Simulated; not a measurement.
**C: what the sphere radii change**

How much do the results for C depend on the sphere radii?

Program: an electronic-structure code. Level of theory: DFT, r2SCAN, all-electron LAPW, scalar-relativistic. These are calculated values, not measurements.

**1. The structure to begin with**

Symmetry: Fd-3m, No. 227, cubic system. Conventional cell: a = 3.561 Å, b = 3.561 Å, c = 3.561 Å, α = 90.00°, β = 90.00°, γ = 90.00°. C (site symmetry -43m) has 4 C at 1.54 Å as nearest neighbours.

Coordinates:

```xyz
2
Lattice="0.0000 1.7804 1.7804 1.7804 0.0000 1.7804 1.7804 1.7804 0.0000" Properties=species:S:1:pos:R:3 pbc="T T T"
C     0.0000    0.0000    0.0000
C     0.8902    0.8902    0.8902
```

The cell is one relaxed in the Materials Project, used as it stands.

Atoms are numbered in the order of the input: C1, C2.

**2. With all sphere radii typed as 0.463 Å**

Input file input.yaml:

```yaml
crystal:
  lattice:
    - [0.0, 1.7803725545, 1.7803725545]
    - [1.7803725545, 0.0, 1.7803725545]
    - [1.7803725545, 1.7803725545, 0.0]
  atoms:
    - { symbol: C, position: [0.0, 0.0, 0.0] }
    - { symbol: C, position: [0.25, 0.25, 0.25] }
kpoints:
  mp_grid: { grid: [14, 14, 14] }
scf:
  occupations: { method: fermi_dirac, width: 0.03 }
hamiltonian:
  xc: r2scan
  pseudopotentials:
    kind: all_electron
    lapw: { basis_error: 0.0005, muffin_tin_radii: { C: 0.463 } }
output:
  forces: true
  stress: true
  eigenvalues: true
```

**3. With all sphere radii typed as 0.555 Å**

input.yaml, as its differences from that of step 2:

```diff
@@ -16,3 +16,3 @@
     kind: all_electron
-    lapw: { basis_error: 0.0005, muffin_tin_radii: { C: 0.463 } }
+    lapw: { basis_error: 0.0005, muffin_tin_radii: { C: 0.555 } }
 output:
```

**4. With all sphere radii typed as 0.648 Å**

input.yaml, as its differences from that of step 3:

```diff
@@ -16,3 +16,3 @@
     kind: all_electron
-    lapw: { basis_error: 0.0005, muffin_tin_radii: { C: 0.555 } }
+    lapw: { basis_error: 0.0005, muffin_tin_radii: { C: 0.648 } }
 output:
```

(Steps that only read results are left out.)

Before running it: what results should come out? Wanted: pressure, in all runs; gap, in all runs.

As calculated:

| quantity | value |
| --- | --- |
| largest change of energy from «all sphere radii typed as 0.463 Å» (zero smearing) | 0.1 meV/atom (all sphere radii typed as 0.648 Å) |
| pressure, in all runs (LAPW) | -0.37 GPa |
| gap, in all runs (LAPW) | 4.36 eV |

Across the runs the energy spans 0.1 meV/atom. A complete basis would give the same answer for any radius, so the spread shows part of the basis error. The pressure spans 0.01 GPa (LAPW).

These are semilocal Kohn-Sham gaps, which aren't the measured quantity. Such gaps usually fall short of the measured ones.

Time and hardware: 3 timed runs behind this (inputs of 2 atoms) took 9.9 to 27 s of wall time each, on one thread (processor not recorded). The program was a development build.
